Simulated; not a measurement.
**XPS core lines in LiGaSi2O6**

Cell: a COD entry (perhaps calculated rather than measured), its atoms then relaxed with PBE in this cell, repeated to a supercell; a hole's nearest image is 7.2 Å away.

```cif
data_LiGaSi2O6
_symmetry_space_group_name_H-M 'C2/c'
_symmetry_Int_Tables_number 15
_cell_length_a 9.6010
_cell_length_b 8.8390
_cell_length_c 5.1030
_cell_angle_alpha 90.000
_cell_angle_beta 110.700
_cell_angle_gamma 90.000
loop_
_atom_site_label
_atom_site_type_symbol
_atom_site_symmetry_multiplicity
_atom_site_Wyckoff_symbol
_atom_site_fract_x
_atom_site_fract_y
_atom_site_fract_z
Li1 Li 4 e 0.0000 0.2443 0.2500
Ga5 Ga 4 e 0.0000 0.8923 0.2500
Si9 Si 8 f 0.3012 0.0910 0.2544
O17 O 8 f 0.6170 0.5823 0.1415
O25 O 8 f 0.8709 0.7559 0.3528
O33 O 8 f 0.8602 0.5285 0.0129
```

One atom of each set is listed; the run and its k-mesh use a cell of 40 atoms with edges of 7.16, 7.16, 9.60 Å.

Level of theory: DFT, PBE, plane waves and PAW, scalar-relativistic, 420 eV cutoff, Γ-centred 3×3×3 k-points, fixed occupations.

Each value is a total-energy difference between the cell with one core hole and the ground state (ΔSCF), counted from the top of the valence band. The cell with the hole is spin-polarised, as the shell with the hole is left with one unpaired spin. The periodic images are corrected with the calculated ε∞ = 3.12, 3.12, 3.09.

Ground-state potentials at the O nuclei, against atom 25:

| atom | first shell | ΔV (V) |
| --- | --- | --- |
| 17 | 1 Si at 1.66 Å, 1 Ga at 1.93 Å, 1 Li at 2.01 Å; also 1 Ga at 2.20 Å | 0.67 |
| 25 | 1 Si at 1.61 Å, 1 Ga at 1.93 Å, 1 Li at 1.97 Å | 0.00 |
| 33 | 2 Si at 1.62–1.63 Å, angle 136°; also 2 Li at 2.90–2.98 Å, 1 Ga at 3.31 Å | 0.46 |

(1) The potential gives the initial-state shift. What are the full O 1s shifts against atom 25, with the screening of the hole?

The program doubts some values: the potential far from the hole hasn't levelled off. Shifts between sites are good to a few tenths of an eV; absolute PBE values can be off by an eV or more. Multiplets, satellites and widths aren't calculated.

The cell isn't at the calculated equilibrium (pressure 6 GPa in the ground-state run).

Hardware: 4 threads of Intel Xeon 6975P-C (Granite Rapids) (x86_64; 32 cores open to the job, memory cap 8.0 GiB, no GPU), a shared host with a load of 0.4 a core. Wall time 3.7 min, CPU time 14 min, peak memory 2.5 GiB.

Answers

(1) atom 17: 0.52 eV (final-state part -0.15 eV); atom 33: 0.84 eV (final-state part 0.38 eV).
